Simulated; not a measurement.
input.yaml

```yaml
crystal:
  lattice:
    - [3.743567, -5.077206, 0.0]
    - [3.743567, 5.077206, 0.0]
    - [-0.362339, 0.0, 3.780443]
  atoms:
    - { symbol: Li, position: [0.0, 0.5, 0.5] }
    - { symbol: Li, position: [0.5, 0.0, 0.5] }
    - { symbol: Cr, position: [0.0, 0.0, 0.0], spin: 3.72 }
    - { symbol: Cl, position: [0.241772, 0.241772, 0.464263] }
    - { symbol: Cl, position: [0.236769, 0.763231, 0.0] }
    - { symbol: Cl, position: [0.758228, 0.758228, 0.535737] }
    - { symbol: Cl, position: [0.763231, 0.236769, 0.0] }
basis:
  ecutwfc: 420
kpoints:
  mp_grid: { grid: [6, 6, 8] }
hamiltonian:
  xc: pbe
  dispersion: d3bj
scf:
  occupations: { method: gaussian, width: 0.02 }
output:
  forces: true
  stress: true
  eigenvalues: true
  populations: true
magnetization:
  spin_polarized: true
relax:
  adjacent_minimum: "off"
  f_tol: 0.02
  max_steps: 70
  cell: { stress_tol: 0.1 }
```

Launched with
```bash
dft run input.yaml --threads 2 --pin off --max-ram 5120MiB --backend cpu --events-out ev --progress --plain --runs-dir out
```

Level of theory: DFT PBE+D3(BJ), scalar-relativistic, plane waves, PAW.

From the run's log, abridged (final results; tables in files aren't shown):

```
SCF 6 converged in 8 iterations: F = -8116.859929 eV  dr2 = 5.22e-13
SCF converged after 8 iterations
Magnetization: 4.0000 μB (26.0000 up, 22.0000 down)
Absolute magnetization: 4.1679 μB (∫|ρ↑−ρ↓|, with the PAW one-centre terms)
Spin contamination: 0.0224 ħ² per cell (⟨S²⟩ above its minimum at these occupations)
Per-site moments (μB) at R_I (Å): [(0.00236572, 1.02380066), (0.00236572, 1.02380066), (3.34361234, 0.98059472), (0.02679480, 0.98059472), (-0.00091286, 0.98560887), (0.02679480, 0.98059472), (-0.00091286, 0.98560887)]
Free energy (F): -8116.859929 eV
Harris-Foulkes:  -8116.859929 eV  (|F-HF|=1.82e-12)
Internal energy: -8116.859929 eV  (E = F + TS)
E sigma→0 (E₀):  -8116.859929 eV
Fermi energy:    6.238194 eV
--- Per-component energies (eV) ---
  E_band       = -547.246617
  E_kinetic    = 1033.092367
  E_local      = -3657.781205  (includes V_loc(G=0)·N_el)
  E_nonlocal   = 133.678065
  E_hartree    = 1448.655285
  E_xc         = -589.524385
  E_vxc        = -693.666239  (∫ρ·V_xc dr)
  E_paw        = -3879.809257  (= ΣΔE_a)
  E_vpaw       = -259.880906  (= ΣTr[D̂ρ^β])
  E_aug_tail   = 0.000761  (compensation charges beyond the density's cutoff)
  E_ewald      = -2603.414184
  E_disp       = -1.757375  (pairwise vdW)
  E_smearing   =  0.000000  (= −TS)
--- Forces (eV/Å), atoms counted from 1 ---
  atom   1  Li     0.00000000     0.00000000     0.00000000
  atom   2  Li     0.00000000     0.00000000     0.00000000
  atom   3  Cr     0.00000000     0.00000000     0.00000000
  atom   4  Cl    -0.00069684     0.00000000     0.00104230
  atom   5  Cl     0.00000000     0.00026426     0.00000000
  atom   6  Cl     0.00069684     0.00000000    -0.00104230
  atom   7  Cl     0.00000000    -0.00026426     0.00000000
--- Stress (GPa, compression-positive) ---
       -0.018785       0.000000       0.019110
        0.000000       0.001929       0.000000
        0.019111       0.000000      -0.018606
  P = ⅓ Tr σ = -0.0118 GPa (-0.118 kbar)
--- Band table (eV; the first three rows and the last of 178) ---
  k-point 0 ↑: bands = ["-66.9539", "-40.8257", "-40.8247", "-38.4803", "-38.4735", "-38.0911", "-11.0292", "-10.4013", "-10.1680", "-10.0638", "-0.6602", "-0.5586", "-0.2469", "1.1662", "1.2143", "1.4785", "1.6478", "1.8325", "2.4335", "2.5709", "2.5782", "2.7638", "4.4457", "4.5174", "4.9104", "5.7965", "6.8062", "8.9629", "9.4864", "9.8932", "10.2421", "11.6093", "11.8572"]
  k-point 1 ↑: bands = ["-66.9538", "-40.8256", "-40.8246", "-38.4802", "-38.4740", "-38.0918", "-10.9751", "-10.3719", "-10.1535", "-10.0640", "-0.5564", "-0.4907", "-0.1599", "0.9844", "1.1507", "1.4223", "1.5373", "1.6003", "2.2230", "2.3257", "2.4802", "2.6735", "4.5118", "4.6266", "4.8907", "5.7363", "6.7503", "9.3473", "10.0209", "10.2911", "10.4808", "11.8418", "11.8671"]
  k-point 2 ↑: bands = ["-66.9537", "-40.8253", "-40.8243", "-38.4800", "-38.4753", "-38.0935", "-10.8297", "-10.2992", "-10.1229", "-10.0726", "-0.3068", "-0.2728", "0.0765", "0.5333", "0.9487", "1.0302", "1.2001", "1.4884", "1.6307", "2.0401", "2.1960", "2.4936", "4.5041", "4.8605", "4.8644", "5.7514", "6.6279", "10.2026", "10.8160", "11.1527", "11.2500", "11.9700", "12.2214"]
  k-point 88 ↓: bands = ["-63.2615", "-40.8225", "-40.8217", "-35.1050", "-35.0606", "-33.9628", "-10.4154", "-10.2928", "-10.1458", "-10.0032", "-0.4451", "-0.3945", "-0.2013", "-0.1893", "1.2967", "1.5518", "1.6907", "1.7703", "1.8713", "2.0467", "2.0891", "2.4923", "7.4436", "7.6552", "8.5015", "8.7413", "9.2057", "9.7067", "10.2374", "10.5860", "10.8969", "12.0778", "12.5939"]
--- Relaxed structure (5 steps of the walk, 5 accepted, 1 SCFs on fresh bases) ---
  F+E_penalty+E_count = -8116.85992886 eV   max|allowed force component| = 1.042e-3 eV/Å   (the final SCF, on the basis selected at the relaxed cell)
  cell:  # Å, volume = 131.3408 Å³
    - [3.61470580, -4.95057049, 0.07849693]
    - [3.61470580, 4.95057049, 0.07849693]
    - [-0.27059638, 0.0, 3.66391558]
  atoms:
    - { symbol: Li, position: [0.0, 0.5, 0.50000000] }
    - { symbol: Li, position: [0.5, 0.0, 0.50000000] }
    - { symbol: Cr, position: [0.0, 0.0, 0.0] }
    - { symbol: Cl, position: [0.24817560, 0.24817560, 0.45050208] }
    - { symbol: Cl, position: [0.24132116, 0.75867883, 0.0] }
    - { symbol: Cl, position: [0.75182439, 0.75182439, 0.54949791] }
    - { symbol: Cl, position: [0.75867883, 0.24132116, 0.0] }
--- Löwdin populations: 7 sites ---
  site symbol q [e]    m [muB]
     0     Li      2.3280     0.0086
     1     Li      2.3280     0.0086
     2     Cr     13.1794     3.8470
     3     Cl      7.4635     0.0413
     4     Cl      7.4918     0.0019
     5     Cl      7.4635     0.0413
     6     Cl      7.4918     0.0019
  spilling = 0.005295 (of n_electrons = 48.000000)
```

The relaxation met its thresholds.

It took 120 s on 2 threads of Intel(R) Xeon(R) Platinum 8488C (Sapphire Rapids), with other jobs on the host, peak memory 0.93 GiB.

The cell holds one magnetic atom, so it can only be ferromagnetic; an antiferromagnetic order may lie lower.